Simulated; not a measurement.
## YSb: experiment and calculation

**What was measured.**

“Magnetoresistance and Shubnikov-de Hass oscillation in YSb”, 2016, arxiv:1604.05912 reports, for a powder of YSb: lattice constant a 6.1628 ± 0.0006 Å.

The runs below are set against these values where they give the same quantity.

Theory: DFT PBEsol, scalar-relativistic, plane waves, PAW.

Cutoff 420 eV; k points 12×12×12 on the computed 2-atom cell (Γ-centred); Gaussian smearing, width 0.10 eV; no spin polarisation.

Relaxed structure, symmetry kept:

```
CELL_PARAMETERS angstrom
0.00000 3.05851 3.05851
3.05851 0.00000 3.05851
3.05851 3.05851 0.00000
ATOMIC_POSITIONS crystal
Y 0.50000 0.50000 0.50000
Sb 0.00000 0.00000 0.00000
```

| Item | Value |
| --- | --- |
| Space group | Fm-3m (No. 225) |
| Volume per atom | 28.61 Å³ |
| Formation energy from the elements' standard states (uncorrected) | -1.211 eV/atom |
| Kohn–Sham band gap | none (metal) |
| Density of states at the Fermi level | 0.29 states/eV per cell |
| Löwdin character within 0.5 eV of the Fermi level | Y 4d 58 %, Sb 5p 38 % |
| Bulk modulus | 66 GPa |
| Its pressure derivative | 4.0 |
| Bader charges (e) | Y (1 in the cell) 1.58, Sb (1 in the cell) -1.58 |

Spin-orbit coupling is left out, which matters for the bands of heavy elements.

Against the measured lattice constant a of YSb, 6.1628 Å (powder; the paper above), the calculated 6.117 Å is off by -0.7 %. 2 values of this kind are on record (6.1628 to 6.163 Å); this one was drawn at random, those with a stated uncertainty first. The calculation is for 0 K without zero-point motion.

Timing: 11 of the runs behind this (inputs of 2 atoms) took 1.7 to 17 s of wall time each (median 3 s), on 1 to 4 threads of Arm Neoverse V2 (where recorded). Among them: PBEsol single point (8 runs), 2.9 to 17 s each on one thread; PBEsol cell relaxation, 16 s on one thread. Each time covers all that its run computed. Some hosts were shared, so the times are rough. The program was a development build.
